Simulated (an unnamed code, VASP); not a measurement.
Two plane-wave programs on NbSi

Contents of INCAR:

```
SYSTEM = NbSi
PREC     = Accurate       ! precision mode
ENCUT    = 600            ! plane-wave cutoff, eV
EDIFF    = 1E-7           ! SCF threshold, eV
ISMEAR   = 0              ! smearing method
SIGMA    = 0.1            ! smearing width, eV
LREAL    = .FALSE.        ! projectors in reciprocal space
LASPH    = .TRUE.         ! aspherical terms in the spheres
NELM     = 100            ! most SCF steps
ALGO     = Normal         ! electronic algorithm
ISIF     = 3              ! what is computed and relaxed
LWAVE    = .FALSE.        ! write WAVECAR
LCHARG   = .FALSE.        ! write CHGCAR
GGA      = PE             ! functional
IBRION   = 2              ! ionic algorithm
NSW      = 80             ! ionic steps
EDIFFG   = -0.01          ! ionic threshold
```

KPOINTS

```
Automatic mesh
0
G
  14 14 12
  0 0 0
```

Contents of POSCAR:

```
NbSi
1.0
    2.9069309142      0.0000000000      0.0000000000
    0.0000000000      2.9069309142      0.0000000000
    0.0000000000      0.0000000000      3.6908459994
Nb Si
1 1
Direct
    0.5000000000      0.5000000000      0.5000000000
    0.0000000000      0.0000000000      0.0000000000
```

Input for the unnamed code:

```yaml
crystal:
  lattice:
    - [2.9069309142, 0.0, 0.0]
    - [0.0, 2.9069309142, 0.0]
    - [0.0, 0.0, 3.6908459994]
  atoms:
    - { symbol: Nb, position: [0.5, 0.5, 0.5] }
    - { symbol: Si, position: [0.0, 0.0, 0.0] }
basis:
  ecutwfc: 420
kpoints:
  mp_grid: { grid: [14, 14, 12] }
hamiltonian:
  xc: pbe
scf:
  occupations: { method: gaussian, width: 0.1 }
output:
  forces: true
  stress: true
  eigenvalues: true
relax:
  adjacent_minimum: "off"
  f_tol: 0.01
  max_steps: 60
  cell: { stress_tol: 0.1 }
```

Alike in both runs: task relaxation of cell and atoms; functional PBE; k mesh 14 × 14 × 12; occupations gaussian, width 0.1 eV; no spin polarisation.

|  | VASP | unnamed code |
| --- | --- | --- |
| version | VASP 6.6.1 | unnamed code |
| potentials or method | VASP PAW PBE potentials, release 64 (Nb_sv, Si) | scalar-relativistic, plane waves, PAW |
| plane-wave cutoff (eV) | 600 | 420 |
| valence electrons in the cell | 17 | 17 |

|  | VASP | unnamed code | unnamed code less VASP |
| --- | --- | --- | --- |
| gap on the k mesh at the Fermi level, each at its own relaxed structure (eV) | none | none | - |
| relaxed volume (Å³/atom) | 15.61 | 15.64 | +0.028 |
| relaxed cell length with the largest relative difference (Å) | 2.932 | 2.937 | +0.0048 |

A gap of «none» marks a metal or a gap that the smearing closes.
